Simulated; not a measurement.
# Electric field gradients in LiC

Method: DFT PBEsol, scalar-relativistic, plane waves, PAW. Settings: 420 eV plane-wave cutoff, Γ-centred 8×8×8 mesh, fixed occupations. No spin polarisation.

Relaxed structure:
```xyz
4
Lattice="-1.7865 2.4026 2.6524 1.7865 -2.4026 2.6524 1.7865 2.4026 -2.6524" Properties=species:S:1:pos:R:3 pbc="T T T"
Li    0.0000    2.4026    1.2656
Li    1.7865    0.0000    1.3869
C     0.0000    0.6284    0.0000
C     0.0000    4.1767    0.0000
```

Q: Give V_zz (10²¹ V/m²) and the asymmetry η at each distinct site.

A:
| atom | V_zz | η |
| --- | --- | --- |
| Li (atom 1) | 0.067 | 0.18 |
| C (atom 3) | -6.46 | 0.02 |

Cost: 1 run of about 0.033 core-minutes, on Arm Neoverse V2 (shared hosts).